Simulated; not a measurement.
I need a calculation of the dielectric tensor and Born charges of AlHO₂, space group Pmn2_1. Use the program through its Python package. Use: LDA, PAW, cutoff 260 eV, 7×5×4 k-points, fixed occupations.

Contents of `alho2.cif`:
```cif
data_AlHO2
_cell_length_a 2.832030
_cell_length_b 4.224170
_cell_length_c 4.712470
_cell_angle_alpha 90.00000
_cell_angle_beta 90.00000
_cell_angle_gamma 90.00000
_symmetry_space_group_name_H-M 'P 1'
_symmetry_Int_Tables_number 1
loop_
_symmetry_equiv_pos_as_xyz
'x, y, z'
loop_
_atom_site_label
_atom_site_type_symbol
_atom_site_fract_x
_atom_site_fract_y
_atom_site_fract_z
Al1 Al    0.000000    0.725100    0.000000
Al2 Al    0.500000    0.274900    0.500000
H3 H    0.000000    0.800200    0.483400
H4 H    0.500000    0.199800    0.983400
O5 O    0.000000    0.501300    0.656000
O6 O    0.500000    0.498700    0.156000
O7 O    0.000000    0.000800    0.353000
O8 O    0.500000    0.999200    0.853000
```

Script `run_eps.py`:
```python
# -*- coding: utf-8 -*-
"""High-frequency dielectric tensor and Born charges of AlHO2."""

import warnings

import dft as az
from ase.io import read
import numpy as np


def main():
    warnings.simplefilter("ignore", az.DeckWarning)

    atoms = read("alho2.cif")
    crystal = az.Crystal.from_ase(atoms)

    # an insulator: whole occupations
    calculation = (
        crystal.calculation()
        .basis(260)
        .scf(tolerance=1e-07, extra_bands=8, lower_state_search="light")
        .kpoints(7, 5, 4)
        .functional("lda")
        .accuracy("medium")
        .occupations("fixed")
        .dielectric()
    )
    res = calculation.run(threads=1)
    response = res.dielectric
    eps = np.asarray(response.eps_inf)

    values = np.linalg.eigvalsh(eps)
    print("principal values of eps_inf:", np.round(values, 3))
    print("refractive indices:", np.round(np.sqrt(values), 3))
    for index, (site, z) in enumerate(zip(res.lattice.sites, response.zstar_e)):
        print("Born charge tensor of", site.symbol, index)
        print(np.round(z, 3) + 0.0)
    print(f"charge neutrality missed by {response.zstar_sum_residual_pre_e:.4f} e before the sum rule")


if __name__ == "__main__":
    main()
```

```console
$ python run_eps.py
principal values of eps_inf: [3.086 3.209 3.341]
refractive indices: [1.757 1.791 1.828]
Born charge tensor of Al 0
[[ 3.014  0.     0.   ]
 [ 0.     2.93  -0.07 ]
 [ 0.     0.166  2.971]]
Born charge tensor of Al 1
[[ 3.014  0.     0.   ]
 [ 0.     2.93   0.07 ]
 [ 0.    -0.166  2.971]]
Born charge tensor of H 2
[[ 0.338  0.     0.   ]
 [ 0.     1.405 -0.637]
 [ 0.    -0.601  0.803]]
Born charge tensor of H 3
[[0.338 0.    0.   ]
 [0.    1.405 0.637]
 [0.    0.601 0.803]]
Born charge tensor of O 4
[[-1.805e+00  0.000e+00  0.000e+00]
 [ 0.000e+00 -2.139e+00 -9.900e-02]
 [ 0.000e+00  1.000e-03 -1.991e+00]]
Born charge tensor of O 5
[[-1.805e+00  0.000e+00  0.000e+00]
 [ 0.000e+00 -2.139e+00  9.900e-02]
 [ 0.000e+00 -1.000e-03 -1.991e+00]]
Born charge tensor of O 6
[[-1.546  0.     0.   ]
 [ 0.    -2.196  0.014]
 [ 0.     0.021 -1.783]]
Born charge tensor of O 7
[[-1.546  0.     0.   ]
 [ 0.    -2.196 -0.014]
 [ 0.    -0.021 -1.783]]
charge neutrality missed by 0.1446 e before the sum rule
```

Reading the output:
- These settings explore the input space; cutoff and mesh may be short of convergence.
- The cutoff lies under the one recommended for these potentials.
- With fixed filling the reported Fermi level is the top filled level among the k-points of the SCF.
- Averages over directions belong to no single polarisation, least of all in layered crystals.
- The structure is a deposited one; some such entries were measured under pressure or heat, so a shift against it needn't be the functional's error alone.
- This is the electronic (clamped-ion) response; a semilocal gap that is too small tends to raise it. The typed mesh is that of the SCF; the response is solved on denser meshes that the run picks.
- The script silences the warnings on its input, which a real study should read.
- Finished in 70 s on 1 thread of Arm Neoverse V2 (shared host), peak memory 0.63 GiB.
